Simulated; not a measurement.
A plane-wave DFT run (scalar-relativistic PAW potentials unless the input names others): input and command.

```yaml
crystal:
  lattice:
    - [2.9004352003, 0.0, 0.0]
    - [-1.4502176001, 2.5118505655, 0.0]
    - [0.0, 0.0, 4.5909904468]
  atoms:
    - { symbol: Ti, position: [0.3333333333, 0.6666666667, 0.2282182078] }
    - { symbol: Ti, position: [0.6666666667, 0.3333333333, 0.75] }
basis:
  ecutwfc: 420
kpoints:
  mp_grid: { grid: [24, 24, 14] }
hamiltonian:
  xc: pbesol
scf:
  occupations: { method: gaussian, width: 0.15 }
  mixing: { algorithm: anderson, beta: 1.5, ndim: 1, preconditioner: none }
  max_iter: 60
output:
  forces: true
  eigenvalues: true
  stress: true
```

```bash
dft run input.yaml --threads 2 --pin off --max-ram 5120MiB --backend cpu --events-out ev --progress --plain --runs-dir out
```

Question: What is wrong with this input?

Answer: The program refuses it, because of mixing far too strong (scf.mixing: not typed → {"algorithm": "anderson", "beta": 1.5, "ndim": 1, "preconditioner": "none"}). Without that key it is accepted.

Abridged log:
```
Error: invalid value for `scf.mixing.beta`: must be finite and in (0, 1]; got 1.5
```